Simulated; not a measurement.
# TaRu: one input, then a changed one

The cell is COD entry 1523017, as deposited and not checked against the literature; nothing was relaxed.

First run: DFT, PBEsol, PAW with the program's default frozen-core files, scalar-relativistic.

Command: `dft run input.yaml --threads 1 --pin off --max-ram 2048MiB --backend cpu --events-out ev --progress --plain --runs-dir out` The run took 6.5 s on 1 thread of AMD EPYC 7R43 64-Core Processor (Zen 3) (shared host), peak memory 0.48 GiB.

```yaml
crystal:
  lattice:
    - [3.053, 0.0, 0.0]
    - [0.0, 3.053, 0.0]
    - [0.0, 0.0, 3.389]
  atoms:
    - { symbol: Ta, position: [0.5, 0.5, 0.5] }
    - { symbol: Ru, position: [0.0, 0.0, 0.0] }
kpoints:
  mp_grid: { grid: [11, 11, 10] }
  band_path:
    path:
      - [0.0, 0.0, 0.0]
      - [0.0, 0.5, 0.0]
      - [0.5, 0.5, 0.0]
      - [0.0, 0.0, 0.0]
      - [0.0, 0.0, 0.5]
      - [0.0, 0.5, 0.5]
      - [0.5, 0.5, 0.5]
      - [0.0, 0.0, 0.5]
      - [0.0, 0.5, 0.0]
    npoints: 5
scf:
  occupations: { method: fermi_dirac, width: 0.05 }
hamiltonian:
  xc: pbesol
  pseudopotentials: { kind: paw }
output:
  forces: true
  stress: true
  eigenvalues: true
  efg: { contact_densities: true }
```

Result: converged; pressure -5.00 GPa; 6 SCF iterations.

Spin polarisation is left out, and whether a magnetic state lies lower isn't shown here.

Spin–orbit coupling is left out, though it moves levels of the heavy atoms by tenths of an eV or more.

The input is then changed:

```diff
@@ -8,5 +8,5 @@
     - { symbol: Ru, position: [0.0, 0.0, 0.0] }
 kpoints:
-  mp_grid: { grid: [11, 11, 10] }
+  mp_grid: { grid: [7, 7, 7] }
   band_path:
     path:
@@ -25,5 +25,5 @@
 hamiltonian:
   xc: pbesol
-  pseudopotentials: { kind: paw }
+  pseudopotentials: { kind: nc, accuracy: standard }
 output:
   forces: true
```

**Question.** Predict the outcome of the changed run.

**Answer.** It was refused before any iteration. The program says:
```
Error: output.efg without hamiltonian.pseudopotentials.kind: paw|paw_fr|all_electron or hamiltonian.pseudopotentials.kind: all_electron — the all-electron EFG reconstruction needs the PAW one-centre densities; drop the efg request, or set kind: paw (paw_fr under spin-orbit coupling) (under a functional that reads the kinetic-energy density, kind: paw is refused in some combinations and carries risks of its own in the rest: see hamiltonian.xc for the refusals and hamiltonian.pseudopotentials.kind for the risks, both in the input reference; kind: paw is refused beside gw.static_remainder)
```
